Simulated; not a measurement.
Theory: DFT PBE, scalar-relativistic, plane waves, PAW. All cells share a 420 eV cutoff and Γ-centred k meshes spaced at most about 0.3 Å⁻¹ (about 0.25 or finer for metals, 2π included). Collinear spin in cells that started with moments and kept them past the coarse steps, no spin elsewhere.

Temperature and zero-point effects are left out. Lower structures may exist.

Question: Order these relaxed structures of NiPt by energy, lowest first, with the energy over the lowest of them.
A.

```xyz
2
Lattice="2.7203 0.0000 0.0000 0.0000 2.7203 0.0000 0.0000 0.0000 3.6262" Properties=species:S:1:pos:R:3 pbc="T T T"
Ni    1.3602    1.3602    1.8131
Pt    0.0000    0.0000    0.0000
```

B.

```xyz
2
Lattice="0.0000 2.4767 2.4767 2.4767 0.0000 2.4767 2.4767 2.4767 0.0000" Properties=species:S:1:pos:R:3 pbc="T T T"
Ni    2.4767    2.4767    2.4767
Pt    0.0000    0.0000    0.0000
```

C.

```xyz
2
Lattice="2.6263 0.0000 0.0000 -1.3132 2.2745 0.0000 0.0000 0.0000 5.0079" Properties=species:S:1:pos:R:3 pbc="T T T"
Ni    0.0000    0.0000    2.5039
Pt    0.0000    0.0000    0.0000
```

Answer: A (0 meV/atom), C (456 meV/atom), B (581 meV/atom). Forms: A CuAu (L1_0) type, P4/mmm, moments up to 0.8 μB; C P6/mmm, moments up to 0.6 μB; B rock salt type, Fm-3m, moments up to 0.5 μB. Counting all near atoms (those within 1.25 times the shortest distance at each site): A has Ni 12, Pt 12; C has Ni 8, Pt 8; B has Ni 6, Pt 6.

These runs have no spin–orbit coupling, which can matter for Pt. The magnetic state reached may not be the lowest. The P4/mmm cell at 13.4 Å³/atom was relaxed from a Materials Project cell. Cells relaxed within their symmetry can be saddle points. Some structure types and database cells were kept out of the candidates from the start, so a known form may be missing.

Run times: 3 of the runs behind this (PBE cell relaxation; inputs of 2 atoms) took 80 s to 5.4 min of wall time each, on one thread of Intel Xeon Platinum 8259CL (Skylake/Cascade Lake). Launch command: `dft run input.yaml --threads 1 --pin off --max-ram 2560MiB --backend cpu --events-out ev --progress --plain --runs-dir out`. The hosts were shared, and the program was a development build.
